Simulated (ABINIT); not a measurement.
Runs of ABINIT 10.8.3 (patched build) on ZrO2. Symmetry: Fm-3m, No. 225, cubic system. Conventional cell: a = 5.090 Å, b = 5.090 Å, c = 5.090 Å, α = 90.00°, β = 90.00°, γ = 90.00°. Zr (site symmetry m-3m) is surrounded by 8 O at 2.20 Å. O (site symmetry -43m) has 4 Zr at 2.20 Å as nearest neighbours. Measurements of this composition are mostly on another form, of space group No. 14.

| task | level | potentials or basis | gap on the mesh (eV) | pressure (GPa) | V0 of scaled cells (Å³/atom) | B0 (GPa) |
| --- | --- | --- | --- | --- | --- | --- |
| band structure | RPBE | JTH PAW PBE v2.0 | 3.45 | 7.7 | - | - |
| band structure | WC | JTH PAW PBE v2.0 | 3.35 | -3.9 | - | - |
| equation of state | LDA-PZ | JTH PAW LDA v2.0 | - | - | 10.58 | (b) |
| equation of state | revPBE | JTH PAW PBE v2.0 | - | - | 11.31 | 225 |
| band structure | SOGGA | JTH PAW PBE v2.0 | 3.32 | (a) | - | - |

Alike in all rows: no spin polarisation; cell as given; k mesh 9 × 9 × 9; cutoff (eV) 626; smearing fermi-dirac 0.05 eV.

**Question.** Estimate the missing entries.

**Answer.** (a) -5.7; (b) 269.

Caveats: the PAW data sets were made with another functional, which shifts forces and pressure a little (some runs); pressures at fixed basis lie under the slope of the energies (some runs).

A k mesh can miss the band edges, and the runs leave out spin-orbit coupling on Zr.

Runs at the PBE level aren't shown here.

Wall-clock times with 3 atoms in the input: WC band structure, 50 s; RPBE band structure, 50 s; SOGGA band structure, 61 s; LDA-PZ equation of state, 1.9 min; revPBE equation of state, 2.1 min. They ran on one thread of Arm Neoverse V2. Launch command: `abinit run.abi > log 2>&1`. This isn't a like-for-like benchmark. The hosts were shared with other jobs, which can slow a run.
